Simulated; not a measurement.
Input for the program (plane-wave DFT, PAW):

```yaml
crystal:
  lattice:
    - [1.965109438, 1.134556463, 6.4172648725]
    - [-1.965109438, 1.134556463, 6.4172648725]
    - [0.0, -2.2691129261, 6.4172648725]
  atoms:
    - { symbol: Ga, position: [0.9975557, 0.9975557, 0.9975557] }
    - { symbol: Ga, position: [0.50249104, 0.50249104, 0.50249104] }
    - { symbol: P, position: [0.62501978, 0.62501978, 0.62501978] }
    - { symbol: As, position: [0.12493347, 0.12493347, 0.12493347] }
basis:
  ecutwfc: 500
kpoints:
  mp_grid: { grid: [12, 12, 12] }
hamiltonian:
  xc: r2scan
scf:
  occupations: { method: gaussian, width: 0.02 }
output:
  forces: true
  stress: true
  eigenvalues: true
  populations: true
```

Command:
```bash
dft run input.yaml --threads 1 --pin off --max-ram 2560MiB --backend cpu --events-out ev --progress --plain --runs-dir out
```

These are results of an electronic-structure code, DFT r2SCAN, scalar-relativistic, plane waves, PAW, not measurements.

Part of what the program printed, abridged (iterations and final results):

```
SCF iter   1: F=—  HF=-13206.188098 eV  |F-HF|=—  |Δ(HF+E_count)|=         —  Δρ=8.43e-3  dr2=3.64e-2  dr2_τ=1.13e-2  ethr=1.77e-3  ⟨swp⟩=6.8  Hψ=24384  notcnv=0
SCF iter   2: F=—  HF=-13206.204261 eV  |F-HF|=—  |Δ(HF+E_count)|=   1.62e-2  Δρ=1.99e-3  dr2=2.64e-3  dr2_τ=1.56e-4  ethr=7.92e-5  ⟨swp⟩=3.0  Hψ=12649  notcnv=0  defer=189
SCF iter   3: F=—  HF=-13206.203433 eV  |F-HF|=—  |Δ(HF+E_count)|=   8.28e-4  Δρ=1.83e-3  dr2=1.37e-3  dr2_τ=1.82e-5  ethr=5.74e-6  ⟨swp⟩=2.0  Hψ=9260  notcnv=0  defer=189
SCF iter   4: F=—  HF=-13206.203597 eV  |F-HF|=—  |Δ(HF+E_count)|=   1.64e-4  Δρ=3.66e-4  dr2=1.03e-4  dr2_τ=1.67e-6  ethr=2.98e-6  ⟨swp⟩=2.8  Hψ=9550  notcnv=0  defer=189
SCF iter   5: F=—  HF=-13206.203597 eV  |F-HF|=—  |Δ(HF+E_count)|=   1.51e-7  Δρ=9.21e-5  dr2=8.69e-6  dr2_τ=2.33e-7  ethr=2.23e-7  ⟨swp⟩=2.0  Hψ=9450  notcnv=0  defer=189
SCF iter   6: F=—  HF=-13206.203599 eV  |F-HF|=—  |Δ(HF+E_count)|=   1.88e-6  Δρ=3.94e-5  dr2=1.92e-6  dr2_τ=4.26e-8  ethr=1.89e-8  ⟨swp⟩=2.0  Hψ=9452  notcnv=0  defer=189
SCF iter   7: F=-13206.203600 eV  HF=-13206.203600 eV  |F-HF|=8.22e-9  |Δ(HF+E_count)|=   1.01e-6  Δρ=6.76e-6  dr2=5.61e-8  dr2_τ=1.41e-9  ethr=2.17e-10  ⟨swp⟩=9.2  Hψ=27420  notcnv=0
SCF 1 converged in 7 iterations: F = -13206.203600 eV  dr2 = 5.61e-8
SCF converged after 7 iterations
Free energy (F): -13206.203600 eV
Harris-Foulkes:  -13206.203600 eV  (|F-HF|=8.22e-9)
Internal energy: -13206.203600 eV  (E = F + TS)
E sigma→0 (E₀):  -13206.203600 eV
Fermi energy:    8.233918 eV
--- Per-component energies (eV) ---
  E_band       = -401.838887
  E_kinetic    = 403.804631
  E_local      = -6392.865876  (includes V_loc(G=0)·N_el)
  E_nonlocal   = 217.473169
  E_hartree    = 3131.764003
  E_xc         = -257.502832
  E_vxc        = -268.616270  (∫ρ·V_xc dr)
  E_paw        = -6431.848494  (= ΣΔE_a)
  E_vpaw       = -638.695654  (= ΣTr[D̂ρ^β])
  E_aug_tail   = -0.000093  (compensation charges beyond the density's cutoff)
  E_vtau       = 13.523027  (kinetic-family band-sum trace: ∫τ·v_τ [+ j·A + Jᵃ·Aᵃ] dr)
  E_ewald      = -3874.173718
  E_core_change = -2.854390  (= ΣΔE_core)
  E_smearing   =  0.000000  (= −TS)
--- Forces (eV/Å), atoms counted from 1 ---
  atom   1  Ga     0.00000000     0.00000000     0.01253720
  atom   2  Ga     0.00000000     0.00000000    -0.01032815
  atom   3  P      0.00000000     0.00000000     0.01484496
  atom   4  As     0.00000000     0.00000000    -0.01704839
--- Stress (GPa, compression-positive) ---
       -0.006870       0.000000       0.000000
        0.000000      -0.006870       0.000000
        0.000000       0.000000       0.078101
  P = ⅓ Tr σ = 0.0215 GPa (0.215 kbar)
--- Band table (eV; the first three rows and the last of 189) ---
  k-point 0: bands = ["-28.1594", "-28.1567", "-28.1567", "-28.1440", "-28.1440", "-7.8296", "-7.7603", "-7.7603", "-7.6786", "-7.6786", "-7.6548", "-7.6007", "-7.6007", "-7.5167", "-7.5167", "-5.6862", "-3.6729", "0.5963", "6.1577", "6.1577", "7.3987", "7.5028", "7.5028", "8.9648", "9.1845", "11.4722", "11.4722", "11.5703"]
  k-point 1: bands = ["-28.1594", "-28.1567", "-28.1566", "-28.1440", "-28.1439", "-7.8298", "-7.7635", "-7.7580", "-7.6798", "-7.6780", "-7.6543", "-7.6031", "-7.5986", "-7.5181", "-7.5167", "-5.6028", "-3.6177", "0.6492", "5.5669", "6.0556", "6.6467", "7.2552", "7.2993", "9.5276", "9.8186", "11.3885", "11.7573", "11.8320"]
  k-point 2: bands = ["-28.1592", "-28.1568", "-28.1565", "-28.1441", "-28.1437", "-7.8315", "-7.7711", "-7.7517", "-7.6827", "-7.6761", "-7.6556", "-7.6062", "-7.5931", "-7.5216", "-7.5164", "-5.3586", "-3.4615", "0.7833", "4.5055", "5.3032", "5.8058", "6.8385", "6.8514", "10.1609", "10.4912", "11.2877", "12.2887", "12.4445"]
  k-point 188: bands = ["-28.1594", "-28.1567", "-28.1567", "-28.1440", "-28.1440", "-7.8209", "-7.7588", "-7.7588", "-7.6762", "-7.6762", "-7.6720", "-7.6042", "-7.6042", "-7.5174", "-7.5174", "-5.0354", "-4.7803", "3.1953", "3.4881", "6.4111", "6.4111", "7.0320", "7.0320", "9.3437", "9.8416", "12.1696", "12.1696", "12.6783"]
--- Löwdin populations: 4 sites ---
  site symbol q [e]
     0     Ga     12.9097
     1     Ga     12.9221
     2      P      5.0186
     3     As     15.0518
  spilling = 0.002124 (of n_electrons = 46.000000)
```

The run converged.

Time: 110 s on 1 thread of Arm Neoverse V2 (shared host), peak memory 0.78 GiB.